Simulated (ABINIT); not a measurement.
A calculation with ABINIT 10.8.3 (patched build) of PrO (ASE script, structure from a P1 CIF):

run.py

```python
import json, os
import numpy as np
from ase.units import GPa
from ase.calculators.abinit import Abinit, AbinitProfile
from ase.io import read

atoms = read('PrO.cif')
atoms.set_initial_magnetic_moments([2.0, 0.0])

profile = AbinitProfile(command='abinit', pp_paths=[os.path.abspath('pseudos')])
params = dict(
    pps='pawxml', xc='PBE',
    ecut=625.8619,
    pawecutdg=1224.5124,
    kptopt=1,
    ngkpt=[9, 9, 9],
    nshiftk=1,
    shiftk=[0.0, 0.0, 0.0],
    ixc=11,
    nband=17,
    occopt=3,
    tsmear=0.05,
    nstep=100,
    tolvrs=1e-09,
    prtwf=0,
    prtden=0,
)

atoms.calc = Abinit(profile=profile, directory='run', **params)
energy = atoms.get_potential_energy()
forces = atoms.get_forces()
stress = atoms.get_stress()
print(f'energy {energy:.6f} eV')
print('forces (eV/A)')
print(np.round(forces, 5))
print('stress (GPa, Voigt, tension positive)', np.round(stress / GPa, 4))
json.dump(dict(energy=energy, forces=forces.tolist(), stress=stress.tolist(), cell=atoms.cell.tolist(), frac=atoms.get_scaled_positions(wrap=False).tolist()), open('results.json', 'w'))
```

File PrO.cif:

```cif
data_PrO
_cell_length_a 3.59120662
_cell_length_b 3.59120662
_cell_length_c 3.59120662
_cell_angle_alpha 60.00000000
_cell_angle_beta 60.00000000
_cell_angle_gamma 60.00000000
_space_group_name_H-M_alt 'P1'
_space_group_name_Hall 'P 1'
_space_group_IT_number 1
loop_
_space_group_symop_operation_xyz
'x,y,z'
loop_
_atom_site_label
_atom_site_type_symbol
_atom_site_symmetry_multiplicity
_atom_site_Wyckoff_symbol
_atom_site_fract_x
_atom_site_fract_y
_atom_site_fract_z
_atom_site_occupancy
Pr1 Pr 1 a 0.0000000000 0.0000000000 0.0000000000 1
O1 O 1 a 0.5000000000 0.5000000000 0.5000000000 1
```

Potentials or basis: JTH PAW PBE v2.0.

Command:

```bash
$ python run.py
```

The cell comes from a database or a generator and needn't be the stable form of this composition.

Q: Write the same calculation in another form: native input, structure from a POSCAR.

A: As run:

run.abi

```
# Pseudopotentials
pp_dirpath "./"
pseudos "Pr.GGA_PBE-JTH.xml, O.GGA_PBE-JTH.xml"

# Structure
structure "poscar:POSCAR"
natom 2

# Plane-wave basis
ecut 23.0
pawecutdg 45.0

# k points
kptopt 1
ngkpt 9 9 9
nshiftk 1
shiftk 0.0 0.0 0.0

# Exchange and correlation
ixc 11

# Bands and occupations
nband 17
occopt 3
tsmear 0.00183747

# Spin
nsppol 2
spinat
     0.0000000000     0.0000000000     2.0000000000
     0.0000000000     0.0000000000     0.0000000000

# SCF cycle
nstep 100
tolvrs 1.0e-9

# Output
iomode 3
prtwf 0
prtden 0
prteig 0
prtebands 0
enunit 1
```

POSCAR

```
PrO
1.0
    0.0000000000      2.5393665511      2.5393665511
    2.5393665511      0.0000000000      2.5393665511
    2.5393665511      2.5393665511      0.0000000000
Pr O
1 1
Direct
    0.0000000000      0.0000000000      0.0000000000  Pr
    0.5000000000      0.5000000000      0.5000000000  O
```

Potentials or basis: JTH PAW PBE v2.0.

Run with:

```sh
$ abinit run.abi > log 2>&1
```

Both were run:

|  | ASE script, structure from a P1 CIF | native input, structure from a POSCAR |
| --- | --- | --- |
| Pressure | -4.5 GPa | -4.4 GPa |
| Band gap on the k mesh | none (metal or under the smearing width) | none (metal or under the smearing width) |
| Net moment | 2.35 μB per cell | 2.34 μB per cell |
| Site moments | Pr +2.14; O -0.06 μB | Pr +2.14; O -0.06 μB |
| Valence electrons inside the program's atomic spheres | Pr 10.26; O 4.50 | Pr 10.26; O 4.50 |

Keys that steer only the numerical path or the files written may differ.

Caveat: the magnetic or orbital state may not be the lowest; spin-orbit coupling is left out, which moves the levels of the heavy elements; without U or exact exchange the f levels are misplaced, which can close gaps and shift moments and volumes.

Time and hardware: two timed runs behind this (PBE single point; inputs of 2 atoms) took 1.7 min of wall time each, on one thread of Arm Neoverse V1. The hosts were shared, so the times are rough.
